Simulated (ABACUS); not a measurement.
Crystal: MoSe2.

```
CELL_PARAMETERS angstrom
3.28800 0.00000 0.00000
-1.64400 2.84749 0.00000
0.00000 0.00000 12.90000
ATOMIC_POSITIONS crystal
Mo 0.66667 0.33333 0.75000
Mo 0.33333 0.66667 0.25000
Se 0.66667 0.33333 0.37500
Se 0.33333 0.66667 0.87500
Se 0.66667 0.33333 0.12500
Se 0.33333 0.66667 0.62500
```

| Item | Value |
| --- | --- |
| Program | ABACUS 3.10.1 |
| Task | single point |
| Functional | PBE |
| Potentials or basis | PseudoDojo NC SR 0.4.1 PBE standard |
| Cutoff | 1184 eV |
| Density cutoff | 4735 eV |
| Basis | plane waves |
| k mesh | 9 × 9 × 2 |
| Occupations | fermi-dirac, width 0.05 eV |
| Spin | no spin polarisation |

On this cell: pressure 8.2 GPa; largest force 1.125 eV/Å; band gap on the k mesh 0.88 eV, indirect (least direct gap 1.38 eV).

The same run follows on a disturbed copy (atoms moved at random, drawn with an rms of 0.05 Å):

```
Mo Se
1.0
     3.28800    0.00000    0.00000
    -1.64400    2.84749    0.00000
     0.00000    0.00000   12.90000
Mo Se
2 4
Cartesian
  1.6422 0.9353 9.6935
  0.0170 1.9266 3.2652
  1.6152 0.9440 4.8385
  0.0325 1.8818 11.2909
  1.6262 0.9181 1.6290
  0.0378 1.8856 8.0591
```

Q: What does the disturbed cell give?

A: The energy moves by +14.1 meV/atom; pressure 8.6 GPa; largest force 1.903 eV/Å; band gap on the k mesh 0.84 eV, indirect (least direct gap 1.35 eV).

Forces in eV/Å, atoms in the order of the input:
```
Mo   0.727 -0.024 -0.540
Mo  -0.801 -0.930 -0.964
Se   0.486  0.360  1.804
Se  -0.358  0.030  1.358
Se   0.322  0.565 -0.861
Se  -0.376 -0.002 -0.797
```

Stress tensor (GPa, compression positive):
```
 6.14 -1.00  0.36
-1.00  7.26 -0.39
 0.36 -0.39 12.42
```

Caveats: an odd mesh through Γ misses points on the zone boundary, where band edges often lie; the cell's inner coordinates are idealised or old, which leaves forces on the atoms; this functional lacks dispersion, which binds the layers, so the pressure and a relaxed spacing across them are unreliable (some runs).

Run times: of two timed runs behind this (PBE single point; inputs of 6 atoms), the shorter took 85 s of wall time and the longer 5 min, on 4 MPI ranks of Intel Xeon Platinum 8488C (Sapphire Rapids). Launch command: `OMP_NUM_THREADS=1 mpirun -np 4 abacus > log`. The hosts were shared, so the times are rough.
